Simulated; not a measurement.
## NbAs₂: energy above given cell and pressure against volume ratio

All results are calculated. Plane-wave density functional theory, PAW datasets, Gaussian smearing 0.05 eV: equation of state, the given cell scaled in volume with shape and atoms relaxed at each volume.

The cell before it is scaled or strained (space group C2/m, No. 12):
```
NbAs2
1.0
      4.6860    -1.7087    -0.0087
      4.6860     1.7087    -0.0087
     -3.8452     0.0000     6.8330
Nb As
2 4
Direct
  0.15730 0.15730 0.19650
  0.84270 0.84270 0.80350
  0.40520 0.40520 0.10500
  0.59480 0.59480 0.89500
  0.85940 0.85940 0.47140
  0.14060 0.14060 0.52860
```

Settings of every row: paw set soft_2; functional r2SCAN; spin treatment none; moment partition spheres; spin axis none; wave cutoff 500 eV; k mesh 10x10x4; symmetry use detected.

Atom hubbard u: 0 on all atoms.

| row | volume ratio | V (Å³/atom) | energy above given cell (meV per atom) | pressure (GPa) |
| --- | --- | --- | --- | --- |
| 1 | 0.96 | 17.489 | 13.03 | 5.932 |
| 2 | 0.98 | 17.853 | 3.15 | 2.808 |
| 3 | 1 | 18.218 | 0 | 0.013 |
| 4 | 1.02 | 18.582 | ? | ? |
| 5 | 1.04 | 18.947 | 11.28 | -4.791 |
| 6 | 1.07 | 19.493 | 32.82 | -7.758 |

Question: what energy above given cell and pressure should row 4 give?

Worked fit of energy above given cell. Take u = (V_r/V)^(2/3) − 1 with V_r = 18.218 Å³ an atom, which is twice the finite (Eulerian) strain; such expansions in the strain, on which the Birch-Murnaghan equation of state is built, carry the rest volume and the bulk modulus. The shown rows have u = 0.0276, 0.01358, 0, -0.02582, -0.0441. Least squares give energy above given cell = 0.015 + 3 × u + 16946.8 × u² meV per atom; a straight line predicts inner rows, each left out in turn, worse (root mean square 9.8 against 0.056 meV per atom). The rows lie off it by 0.02, -0.03, -0.01, 0.04, -0.02. Its lowest point lies at u = -0.0001, or V = 18.22 Å³ an atom, and the curvature there gives the bulk modulus with shape and atoms relaxed, B = (4/9)(1 + u)² E″(u)/V = 132 GPa. The withheld row has u = -0.0131, so the fit gives 0.015 + 3 × (-0.0131) + 16946.8 × (-0.0131)² = 2.88 meV per atom.

The calculation gave 2.91 meV per atom. The fit lies 0.03 meV per atom (1 % of the value, 0.091 % of the column's range) below it; its largest miss of a shown row is 0.04 meV per atom.

Worked fit of pressure. Take u = (V_r/V)^(2/3) − 1 with V_r = 18.218 Å³ an atom, which is twice the finite (Eulerian) strain; such expansions in the strain, on which the Birch-Murnaghan equation of state is built, carry the rest volume and the bulk modulus. The shown rows have u = 0.0276, 0.01358, 0, -0.02582, -0.0441. Least squares give pressure = 0.007 + 199.713 × u + 536.47 × u² GPa; a straight line predicts inner rows, each left out in turn, worse (root mean square 0.31 against 0.011 GPa). The rows lie off it by 0.004, -0.010, 0.006, 0.001, -0.001 (root mean square 0.0055 GPa). The pressure vanishes at u = -0.0000, or V = 18.22 Å³ an atom, and there the bulk modulus with shape and atoms relaxed is B = −V dP/dV = (2/3)(1 + u) dP/du = 133 GPa. The withheld row has u = -0.0131, so the fit gives 0.007 + 199.713 × (-0.0131) + 536.47 × (-0.0131)² = -2.517 GPa.

The calculation gave -2.528 GPa. The fit lies 0.011 GPa (0.08 % of the column's range) above it; its largest miss of a shown row is 0.010 GPa.

Wall-clock times with 6 atoms in the input, where recorded: r2SCAN fixed-volume relaxation (5 runs), 79 s to 2 min each; r2SCAN single point, 1.7 min. They ran on 4 threads of Arm Neoverse V1. Launch command: `dft run input.yaml --threads 4 --pin off --max-ram 7168MiB --backend cpu --events-out ev --progress --plain --runs-dir out`. This isn't a like-for-like benchmark. The hosts were shared, and the program was a development build.
